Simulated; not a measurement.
## Band structure of TiBr$_{2}$

```
Ti Br
1.0
     3.62900    0.00000    0.00000
    -1.81450    3.14281    0.00000
     0.00000    0.00000    6.49200
Ti Br
1 2
Direct
  0.00000 0.00000 0.00000
  0.33333 0.66667 0.25000
  0.66667 0.33333 0.75000
```

Atoms are numbered in the order listed.

The cell is COD entry 1535971, as deposited and not checked against the literature; nothing was relaxed. Its inner coordinates are ideal values, not refined ones.

Theory: DFT, PBE, all-electron LAPW, scalar-relativistic.

Sampling and basis: a Γ-centred 10×10×5 k mesh, Fermi–Dirac smearing of 0.03 eV, basis error target 1 meV/atom, no spin polarisation.

Points in fractions of the reciprocal vectors of this cell: Γ (0, 0, 0), M (0.5, 0, 0), K (0.333, 0.333, 0), A (0, 0, 0.5), L (0.5, 0, 0.5), H (0.333, 0.333, 0.5). The path joins them by straight lines in the order Γ–M–K–Γ–A–L–H–A–L; legs that retrace an earlier one aren't tabulated. Energies are in eV from the Fermi level.

Q: Metal or insulator at this level of theory?

A: No gap opens: metallic or semimetallic.

Q: Tabulate bands 27 to 34, counted from the lowest band of the run, along the path.

A: 
| k (1/Å) | point | band 27 | band 28 | band 29 | band 30 | band 31 | band 32 | band 33 | band 34 |
| --- | --- | --- | --- | --- | --- | --- | --- | --- | --- |
| 0.00 | Γ | -4.32 | -3.72 | -3.17 | -3.17 | -0.18 | -0.05 | -0.05 | 1.35 |
| 0.25 |  | -4.34 | -3.96 | -3.72 | -3.38 | -0.22 | 0.05 | 0.14 | 1.27 |
| 0.50 |  | -5.26 | -4.40 | -4.05 | -3.80 | -0.49 | 0.41 | 0.47 | 1.48 |
| 0.75 |  | -5.70 | -4.56 | -4.48 | -4.14 | -0.76 | 0.75 | 0.85 | 1.67 |
| 1.00 | M | -5.19 | -5.04 | -4.51 | -4.26 | -0.86 | 0.87 | 1.08 | 1.75 |
| 1.14 |  | -5.20 | -5.02 | -4.59 | -4.50 | -0.68 | 0.83 | 1.04 | 1.63 |
| 1.29 |  | -5.20 | -5.04 | -4.99 | -4.78 | -0.28 | 0.76 | 0.92 | 1.45 |
| 1.43 |  | -5.60 | -5.17 | -4.99 | -4.99 | 0.16 | 0.68 | 0.75 | 1.39 |
| 1.58 | K | -5.93 | -5.13 | -5.05 | -5.05 | 0.55 | 0.55 | 0.55 | 1.50 |
| 1.87 |  | -5.48 | -5.26 | -4.94 | -4.58 | 0.15 | 0.26 | 0.98 | 1.25 |
| 2.15 |  | -5.54 | -4.62 | -4.37 | -3.97 | -0.11 | 0.04 | 0.76 | 1.21 |
| 2.44 |  | -4.37 | -4.13 | -3.77 | -3.46 | -0.16 | -0.03 | 0.23 | 1.32 |
| 2.73 | Γ | -4.32 | -3.72 | -3.17 | -3.17 | -0.18 | -0.05 | -0.05 | 1.35 |
| 2.85 |  | -4.31 | -3.91 | -3.18 | -3.18 | -0.13 | -0.05 | -0.05 | 1.37 |
| 2.97 |  | -4.30 | -4.30 | -3.21 | -3.21 | -0.05 | -0.05 | -0.05 | 1.41 |
| 3.09 |  | -4.28 | -4.28 | -3.25 | -3.25 | -0.06 | -0.06 | 0.01 | 1.45 |
| 3.21 | A | -4.27 | -4.27 | -3.26 | -3.26 | -0.06 | -0.06 | 0.03 | 1.46 |
| 3.46 |  | -4.30 | -4.28 | -3.93 | -3.45 | -0.17 | 0.13 | 0.27 | 1.16 |
| 3.71 |  | -4.90 | -4.43 | -4.41 | -3.80 | -0.49 | 0.49 | 0.56 | 1.21 |
| 3.96 |  | -5.06 | -4.58 | -4.54 | -4.02 | -0.80 | 0.76 | 0.85 | 1.53 |
| 4.21 | L | -5.08 | -4.66 | -4.49 | -4.08 | -0.92 | 0.87 | 1.06 | 1.58 |
| 4.36 |  | -5.07 | -4.76 | -4.52 | -4.30 | -0.76 | 0.83 | 1.02 | 1.53 |
| 4.50 |  | -5.15 | -5.02 | -4.71 | -4.60 | -0.41 | 0.73 | 0.90 | 1.52 |
| 4.65 |  | -5.60 | -5.32 | -4.78 | -4.68 | 0.01 | 0.57 | 0.72 | 1.64 |
| 4.79 | H | -6.01 | -5.47 | -4.74 | -4.74 | 0.38 | 0.38 | 0.56 | 1.85 |
| 5.08 |  | -5.24 | -5.02 | -4.78 | -4.69 | 0.05 | 0.14 | 0.98 | 1.48 |
| 5.37 |  | -4.96 | -4.53 | -4.46 | -4.26 | -0.09 | -0.01 | 0.86 | 1.33 |
| 5.66 |  | -4.35 | -4.28 | -4.04 | -3.55 | -0.05 | -0.02 | 0.39 | 1.13 |
| 5.95 | A | -4.27 | -4.27 | -3.26 | -3.26 | -0.06 | -0.06 | 0.03 | 1.46 |

The run behind this (3 atoms in its input) took 33 s (wall time) on one thread (processor not recorded). The program was a development build.
